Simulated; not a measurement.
# AlP (F-43m): further runs

Runs on AlP. Level: PBEsol. Tasks: relaxation of cell and atoms.

Program: an electronic-structure code. These are calculated values, not measurements. Logs are shortened: lines on timing, memory, paths and dates and some standing lists are left out, and cuts for length are marked.

## (1) Starting point

The structure is cubic, space group F-43m (No. 216). Conventional cell: a = 5.451 Å, b = 5.451 Å, c = 5.451 Å, α = 90.00°, β = 90.00°, γ = 90.00°. Around P (site symmetry -43m) lie 4 Al at 2.36 Å. Around Al (site symmetry -43m) lie 4 P at 2.36 Å.

## (2) Relaxation of cell and atoms, PBEsol

File input.yaml:

```yaml
crystal:
  lattice:
    - [0.0, 2.7255, 2.7255]
    - [2.7255, 0.0, 2.7255]
    - [2.7255, 2.7255, 0.0]
  atoms:
    - { symbol: P, position: [0.75, 0.75, 0.75] }
    - { symbol: Al, position: [0.0, 0.0, 0.0] }
kpoints:
  mp_grid: { grid: [8, 8, 8] }
scf:
  occupations: { method: fermi_dirac, width: 0.05 }
hamiltonian:
  xc: pbesol
  pseudopotentials: { kind: all_electron, lapw: { basis_error: 0.001 } }
output:
  forces: true
  stress: true
relax:
  f_tol: 0.01
  max_steps: 60
  cell: {}
```

Potentials or basis: all-electron LAPW, scalar-relativistic.

On the command line:

```bash
$ dft run input.yaml --threads 1 --pin off --max-ram 3072MiB --backend cpu --events-out ev --progress --plain --runs-dir out
```

Output:

```text
Warning: RAYON_NUM_THREADS=1 ignored (pool sized by the plan → 1); use --threads N
The last accepted step is kept in <dir> (removed where the run ends without a failure and the disk answers)
LAPW: plane waves up to 7.904 Å⁻¹, error target 1.0e-3 eV per atom; small_component_spin mean_spin; Al in spheres of 1.174 Å, 11 of its electrons in bands, Dirac shells []; P in spheres of 1.116 Å, 13 of its electrons in bands, Dirac shells [] (how accurate: hamiltonian.pseudopotentials.lapw.basis_error, Limitations)
Engine: dft, aarch64-unknown-linux-gnu
Pseudopotentials: kind: all_electron
Pseudopotential: P, LAPW, valence charge 13, lapw/all_electron/scalar/gaussian/P, Koelling and Harmon's equation, gaussian nucleus
Pseudopotential: Al, LAPW, valence charge 11, lapw/all_electron/scalar/gaussian/Al, Koelling and Harmon's equation, gaussian nucleus
Functional definition: PBEsol
  exchange = pbesol_x
  correlation = pbesol_c
Crystal: 2 atoms, lattice volume = 40.492 Å³
Basis set: ecut = 238.03245826381703 eV, 331 PW (Γ), exchange–correlation at level 2
Bands: 16, of which v1, the nominal top of the filled ones, is band 12 counted from 1 (11 counted from 0)
Symmetry: 24 space group operations
Space group: F-43m (ITA 216), of the structure as read, at distance tolerance 3.4e-5 Å
k-points: 29 of 512 (time reversal used)
Non-local potential: P, projectors of the file, none
Non-local potential: Al, projectors of the file, none
Initial density: superposition of atomic densities (chi_scale 0.1, normalization cell, long waves kept (reshape's long-wave potential 0.00 eV rms))
Initial wavefunctions: plane waves of lowest kinetic energy (no species holds an atomic orbital)
Functional: x = pbesol(κ = 0.804, μ = 0.12345679012345678), c = pbesol(β = 0.046)
iter 1 solved again at ethr=4.88e-3 eV; its pass at ethr=1.00e-1 eV (dr2=1.17e0 eV) is discarded
SCF iter   1: F=—  HF=-15889.436438 eV  |F-HF|=—  |Δ(HF+E_count)|=         —  Δρ=4.46e-2  dr2=1.17e0  ethr=4.88e-3  ⟨swp⟩=2.0  Hψ=3317  notcnv=0
preconditioner: auto → none  [insulator: Δε(μ)=2.140 eV  Ē_g=10.245 eV  σ=0.050 eV  W_gap=1.00  n_scr=14 (ndim 8)  ℏωp=16.5 eV  f_vac=0.000  D(μ)=0.00/eV (n_scr^D=0)  ε∞_Penn≈3.6]
iter 2 solved again at ethr=2.93e-4 eV; its pass at ethr=4.88e-3 eV (dr2=7.03e-2 eV) is discarded
SCF iter   2: F=—  HF=-15889.092289 eV  |F-HF|=—  |Δ(HF+E_count)|=   3.44e-1  Δρ=1.54e-2  dr2=7.00e-2  ethr=2.93e-4  ⟨swp⟩=2.0  Hψ=2358  notcnv=0
SCF iter   3: F=—  HF=-15889.076376 eV  |F-HF|=—  |Δ(HF+E_count)|=         —  Δρ=5.94e-3  dr2=1.13e-2  ethr=2.92e-4  ⟨swp⟩=2.0  Hψ=1305  notcnv=0
the basis was enlarged: its passes take 206.1 KiB over the memory plan, 1 of 1 planned eigensolver slots
SCF iter   4: F=—  HF=-15889.074936 eV  |F-HF|=—  |Δ(HF+E_count)|=   1.44e-3  Δρ=4.48e-4  dr2=4.70e-5  ethr=4.73e-5  ⟨swp⟩=2.0  Hψ=1190  notcnv=0
SCF iter   5: F=—  HF=-15889.074953 eV  |F-HF|=—  |Δ(HF+E_count)|=   1.69e-5  Δρ=6.52e-5  dr2=1.05e-6  ethr=1.96e-7  ⟨swp⟩=3.0  Hψ=1276  notcnv=0
SCF iter   6: F=-15889.074953 eV  HF=-15889.074953 eV  |F-HF|=4.06e-8  |Δ(HF+E_count)|=   2.94e-7  Δρ=1.28e-5  dr2=3.97e-8  ethr=4.37e-9  ⟨swp⟩=2.9  Hψ=1234  notcnv=0
SCF 1 converged in 6 iterations: F = -15889.074953 eV  dr2 = 3.97e-8
relax step   1: F+E_penalty+E_count = -15889.07495298 eV  Δ(F+E_penalty+E_count) = +0.000e0 eV  max|allowed force component| = 3.816e-17 eV/Å  Δτ_max = 0.0000 Å  P = +0.897 GPa  Ω = 40.492 Å³  (6 SCF iters, accepted)
Crystal: 2 atoms, lattice volume = 40.796 Å³
Basis set: ecut = 236.8494359386079 eV, 331 PW (Γ), exchange–correlation at level 2
Initial density: handed on by an earlier stage of this run
Initial wavefunctions: those handed on with the density
iter 1 solved again at ethr=7.50e-8 eV; its pass at ethr=1.00e-1 eV (dr2=1.80e-5 eV) is discarded
SCF iter   1: F=—  HF=-15889.076026 eV  |F-HF|=—  |Δ(HF+E_count)|=         —  Δρ=1.49e-4  dr2=1.86e-5  ethr=7.50e-8  ⟨swp⟩=4.8  Hψ=2430  notcnv=0
preconditioner: auto → none  [insulator: Δε(μ)=1.445 eV  Ē_g=9.909 eV  σ=0.050 eV  W_gap=1.00  n_scr=14 (ndim 8)  ℏωp=16.4 eV  f_vac=0.024  D(μ)=0.00/eV (n_scr^D=0)  ε∞_Penn≈3.8]
SCF iter   2: F=—  HF=-15889.076019 eV  |F-HF|=—  |Δ(HF+E_count)|=   7.26e-6  Δρ=5.40e-5  dr2=2.34e-6  ethr=7.50e-8  ⟨swp⟩=2.0  Hψ=1189  notcnv=0
iter 3 solved again at ethr=1.98e-10 eV; its pass at ethr=9.74e-9 eV (dr2=4.76e-8 eV) is discarded
SCF iter   3: F=-15889.076018 eV  HF=-15889.076018 eV  |F-HF|=1.87e-8  |Δ(HF+E_count)|=   3.80e-7  Δρ=1.16e-5  dr2=4.80e-8  ethr=1.98e-10  ⟨swp⟩=2.0  Hψ=2142  notcnv=0
SCF 2 converged in 3 iterations: F = -15889.076018 eV  dr2 = 4.80e-8
relax step   2: F+E_penalty+E_count = -15889.07601828 eV  Δ(F+E_penalty+E_count) = -1.065e-3 eV  max|allowed force component| = 6.072e-18 eV/Å  Δτ_max = 0.0000 Å  P = +0.232 GPa  Ω = 40.796 Å³  (3 SCF iters, accepted)
Crystal: 2 atoms, lattice volume = 40.903 Å³
Basis set: ecut = 236.43551595095872 eV, 331 PW (Γ), exchange–correlation at level 2
iter 1 solved again at ethr=1.13e-8 eV; its pass at ethr=1.00e-1 eV (dr2=2.71e-6 eV) is discarded
SCF iter   1: F=—  HF=-15889.076097 eV  |F-HF|=—  |Δ(HF+E_count)|=         —  Δρ=5.76e-5  dr2=2.79e-6  ethr=1.13e-8  ⟨swp⟩=4.8  Hψ=2377  notcnv=0
preconditioner: auto → none  [insulator: Δε(μ)=1.451 eV  Ē_g=9.897 eV  σ=0.050 eV  W_gap=1.00  n_scr=14 (ndim 8)  ℏωp=16.4 eV  f_vac=0.024  D(μ)=0.00/eV (n_scr^D=0)  ε∞_Penn≈3.8]
SCF iter   2: F=—  HF=-15889.076097 eV  |F-HF|=—  |Δ(HF+E_count)|=   7.95e-7  Δρ=2.36e-5  dr2=3.93e-7  ethr=1.13e-8  ⟨swp⟩=2.0  Hψ=1189  notcnv=0
iter 3 solved again at ethr=4.77e-11 eV; its pass at ethr=1.64e-9 eV (dr2=1.14e-8 eV) is discarded
SCF iter   3: F=-15889.076097 eV  HF=-15889.076097 eV  |F-HF|=4.90e-9  |Δ(HF+E_count)|=   1.29e-8  Δρ=5.64e-6  dr2=1.16e-8  ethr=4.77e-11  ⟨swp⟩=2.0  Hψ=2138  notcnv=0
SCF 3 converged in 3 iterations: F = -15889.076097 eV  dr2 = 1.16e-8
relax step   3: F+E_penalty+E_count = -15889.07609661 eV  Δ(F+E_penalty+E_count) = -7.833e-5 eV  max|allowed force component| = 3.701e-17 eV/Å  Δτ_max = 0.0000 Å  P = +0.003 GPa  Ω = 40.903 Å³  (3 SCF iters, accepted)
iter 1 solved again at ethr=4.83e-11 eV; its pass at ethr=1.00e-1 eV (dr2=1.16e-8 eV) is discarded
SCF iter   1: F=—  HF=-15889.076096 eV  |F-HF|=—  |Δ(HF+E_count)|=         —  Δρ=5.66e-6  dr2=1.16e-8  ethr=4.83e-11  ⟨swp⟩=4.2  Hψ=2321  notcnv=0
preconditioner: auto → none  [insulator: Δε(μ)=1.451 eV  Ē_g=9.897 eV  σ=0.050 eV  W_gap=1.00  n_scr=14 (ndim 8)  ℏωp=16.4 eV  f_vac=0.021  D(μ)=0.00/eV (n_scr^D=0)  ε∞_Penn≈3.8]
SCF iter   2: F=-15889.076096 eV  HF=-15889.076096 eV  |F-HF|=2.14e-9  |Δ(HF+E_count)|=   2.62e-9  Δρ=2.82e-6  dr2=2.37e-9  ethr=4.83e-11  ⟨swp⟩=2.0  Hψ=1189  notcnv=0
SCF 4 converged in 2 iterations: F = -15889.076096 eV  dr2 = 2.37e-9
relax step   4: F+E_penalty+E_count = -15889.07609649 eV  Δ(F+E_penalty+E_count) = +1.187e-7 eV  max|allowed force component| = 3.354e-17 eV/Å  Δτ_max = 0.0000 Å  P = +0.003 GPa  Ω = 40.903 Å³  stress off target by 3.09e-3 GPa  SCF on the basis re-selected at this cell (its energy is not comparable with the rows above)  (2 SCF iters)
basis re-selected at this cell: Δ(F+E_penalty+E_count) = +1.187e-7 eV, ΔP = -0.000 GPa vs the last step (what re-selecting the basis moved, after the strain that the cell walked since its last selection, with what the two solves' SCF thresholds leave and, on support functions, any second-order correction that the steps lacked; it is no measure of the basis error at this ecutwfc). This SCF's stress stands 3.09e-3 GPa from its target on what of the cell is left free (relax.cell.stress_tol is 5.00e-2 GPa) and its largest allowed force component is 3.35e-17 eV/Å (relax.f_tol is 1.00e-2 eV/Å): within both
SCF converged after 2 iterations
Free energy (F): -15889.076096 eV
Harris-Foulkes:  -15889.076096 eV  (|F-HF|=2.14e-9)
Internal energy: -15889.076096 eV  (E = F + TS)
E sigma→0 (E₀):  -15889.076096 eV
Entropy (-TS):   -0.000000 eV (-0.000 meV/atom)
Fermi energy:    6.916711 eV
--- Per-component energies (eV) ---
  E_band       = -1509.965542
  E_kinetic    = 15932.130810
  E_xc         = -1109.287021
  E_electrostatic = -30711.919886  (all electrons and nuclei)
  E_smearing   = -0.000000  (= −TS)
  E_closure    = 0.000000  (closes the sum)
  E_atoms      = -15878.092778  (free atoms, spherical and without spin; not in F)
  Σ components = -15889.076096   (vs F -15889.076096, Δ=0.00e0)
  Basis errors (estimates in eV, not in F): energy 4.7e-4 per atom: plane waves 4.2e-4 (2.6e-4 summed), levels above the bands 1.6e-35, relativity 2.5e-9, radial functions 4.2e-5, core shells 2.8e-13; eigenvalues (radial functions only) 5.5e-7; not estimated: angular momenta, meshes, grids; target (lapw.basis_error) 1.0e-3; muffin-tin radii Al 1.178 Å, P 1.120 Å
--- Forces (eV/Å), atoms counted from 1 ---
  atom   1  P     -0.00000000    -0.00000000    -0.00000000
  atom   2  Al     0.00000000     0.00000000     0.00000000
  max |Σ_I F_I| component: 2.54e-17 eV/Å
--- Stress (GPa, compression-positive) ---
        0.003088       0.000000       0.000000
        0.000000       0.003088       0.000000
        0.000000       0.000000       0.003088
  P = ⅓ Tr σ = 0.0031 GPa (0.031 kbar)
--- Relaxed structure (3 steps of the walk, 3 accepted, 1 SCFs on fresh bases) ---
  F+E_penalty+E_count = -15889.07609649 eV   max|allowed force component| = 3.354e-17 eV/Å   (the final SCF, on the basis selected at the relaxed cell)
  cell:  # Å, volume = 40.9029 Å³
    - [1.5286116098686772e-34, 2.7346888512833316, 2.7346888512833316]
    - [2.7346888512833316, 1.8343339318424123e-33, 2.7346888512833316]
    - [2.7346888512833316, 2.7346888512833316, 1.6687343407733056e-33]
  atoms:
    - { symbol: P, position: [0.7499999999999999, 0.7499999999999999, 0.7499999999999999] }
    - { symbol: Al, position: [1.0746719710471184e-34, -2.2413535286564904e-34, -1.4611122346085824e-34] }
```

It took 20 s on 1 thread of Arm Neoverse N1, shared host; peak memory 0.24 GiB.

Results:

```yaml
Free_energy: -15889.0761 eV
Relaxed_volume: 20.45 Å³/atom
Relaxed_cell: a = 3.867 Å, b = 3.867 Å, c = 3.867 Å, α = 60.00°, β = 60.00°, γ = 60.00°
Space_group_after_relaxing_to_0.05_Å: F-43m (No. 216)
Energy_gained_by_relaxing: 0.6 meV/atom
Ionic_steps: 4
Pressure_after_relaxing: 0.0 GPa
Band_gap_on_the_k_mesh: 1.45 eV
```

The path:
| step | energy change (eV) | largest force (eV/Å) | volume (Å³) |
| --- | --- | --- | --- |
| 1 | 0.0000 | 0.0000 | 40.49 |
| 2 | -0.0011 | 0.0000 | 40.80 |
| 3 | -0.0011 | 0.0000 | 40.90 |
| 4 | -0.0011 | 0.0000 | 40.90 |

Final structure:
```
P Al
1.0
     0.00000    2.73469    2.73469
     2.73469    0.00000    2.73469
     2.73469    2.73469    0.00000
P Al
1 1
Direct
  0.75000 0.75000 0.75000
  0.00000 0.00000 0.00000
```

## (3) Relaxation of cell and atoms, PBEsol, target pressure 5 GPa, at which the enthalpy is minimised

Edit input.yaml of step 2 so:

```diff
@@ -21,2 +21,2 @@
   max_steps: 60
-  cell: {}
+  cell: { p_target: 5 }
```

Potentials or basis: all-electron LAPW, scalar-relativistic.

On the command line:

```bash
$ dft run input.yaml --threads 1 --pin off --max-ram 3072MiB --backend cpu --events-out ev --progress --plain --runs-dir out
```

Run time: 20 s. Hardware: 1 thread of Arm Neoverse N1, shared host; peak memory 0.24 GiB.

The run converged. Its results:

```yaml
Free_energy: -15889.0447 eV
Relaxed_volume: 19.41 Å³/atom
Relaxed_cell: a = 3.801 Å, b = 3.801 Å, c = 3.801 Å, α = 60.00°, β = 60.00°, γ = 60.00°
Space_group_after_relaxing_to_0.05_Å: F-43m (No. 216)
Energy_change_on_relaxing_the_enthalpy_is_what_falls: +15.1 meV/atom
Ionic_steps: 4
Pressure_after_relaxing: 5.0 GPa
Band_gap_on_the_k_mesh: 1.35 eV
```

Step by step:
```csv
step,energy change (eV),largest force (eV/Å),volume (Å³)
1,0.0000,0.0000,40.49
2,0.0215,0.0000,39.12
3,0.0303,0.0000,38.82
4,0.0303,0.0000,38.82
```

Final structure:
```yaml
crystal:
  lattice:
    - [0.00000, 2.68742, 2.68742]
    - [2.68742, 0.00000, 2.68742]
    - [2.68742, 2.68742, 0.00000]
  atoms:
    - { symbol: P, position: [0.75000, 0.75000, 0.75000] }
    - { symbol: Al, position: [0.00000, 0.00000, 0.00000] }
```

A k mesh can miss the band edges.

## (4) Relaxation of cell and atoms, PBEsol, target pressure 10 GPa, at which the enthalpy is minimised

Edit input.yaml of step 3 so:

```diff
@@ -21,2 +21,2 @@
   max_steps: 60
-  cell: { p_target: 5 }
+  cell: { p_target: 10 }
```

On the command line:

```bash
$ dft run input.yaml --threads 1 --pin off --max-ram 3072MiB --backend cpu --events-out ev --progress --plain --runs-dir out
```

Wall time 24 s (1 thread of Arm Neoverse N1, shared host); peak memory 0.24 GiB.

Results (log left out):

```
Free energy                                            : -15888.9692 eV
Relaxed volume                                         : 18.60 Å³/atom
Relaxed cell                                           : a = 3.747 Å, b = 3.747 Å, c = 3.747 Å, α = 60.00°, β = 60.00°, γ = 60.00°
Space group after relaxing (to 0.05 Å)                 : F-43m (No. 216)
Energy change on relaxing (the enthalpy is what falls) : +52.9 meV/atom
Ionic steps                                            : 5
Pressure after relaxing                                : 10.0 GPa
Band gap on the k mesh                                 : 1.25 eV
```

The path:
| step | energy change (eV) | largest force (eV/Å) | volume (Å³) |
| --- | --- | --- | --- |
| 1 | 0.0000 | 0.0000 | 40.49 |
| 2 | 0.0880 | 0.0000 | 37.49 |
| 3 | 0.1080 | 0.0000 | 37.16 |
| 4 | 0.1058 | 0.0000 | 37.19 |
| 5 | 0.1058 | 0.0000 | 37.19 |

Final structure:
```
P Al
1.0
     0.00000    2.64937    2.64937
     2.64937    0.00000    2.64937
     2.64937    2.64937    0.00000
P Al
1 1
Direct
  0.75000 0.75000 0.75000
  0.00000 0.00000 0.00000
```

A k mesh can miss the band edges. PBEsol gaps usually lie below the measured ones, often by a third to a half.

[end of part 1 of 2]
